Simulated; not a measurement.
## SnO: the effect of functional

SnO:

```
Sn O
1.0
     3.81370    0.00000    0.00000
     0.00000    3.81370    0.00000
     0.00000    0.00000    4.88691
Sn O
2 2
Cartesian
  1.9068 0.0000 3.7367
  0.0000 1.9068 1.1503
  0.0000 0.0000 0.0000
  1.9068 1.9068 0.0000
```

The cell is a database's computed one.

Alike in all runs:

* Program: an electronic-structure code
* Task: band structure
* Potentials or basis: all-electron LAPW, scalar-relativistic
* Cutoff: 318 eV (chosen from the basis error)
* Basis error allowed: 0.002 eV/atom
* k mesh: 7 × 7 × 6
* Occupations: fermi-dirac, width 0.05 eV
* Spin: no spin polarisation

Question: One run gave: gap on the mesh 0.50 eV; pressure -0.4 GPa; largest force 0.13 eV/Å. Which functional did it use?
A. r2SCAN
B. PBEsol
C. LDA

Answer: A.

```csv
functional,gap on the mesh (eV),pressure (GPa),largest force (eV/Å)
LDA,0.46,-3.3,0.24
PBEsol,0.36,-0.6,0.07
r2SCAN,0.50,-0.4,0.13
```

Caveats: spin-orbit coupling is left out, which moves the levels of the heavy elements; the mesh misses the band edges, which the band path finds closer together.

Runs at the PBE level aren't shown here.

Wall times with 4 atoms in the input: PBEsol band structure, 20 s; LDA band structure, 22 s; r2SCAN band structure, 25 s. They ran on 2 threads of Intel Xeon Platinum 8488C (Sapphire Rapids). This isn't a like-for-like benchmark. The hosts were shared, so the times are rough. The program was a development build.
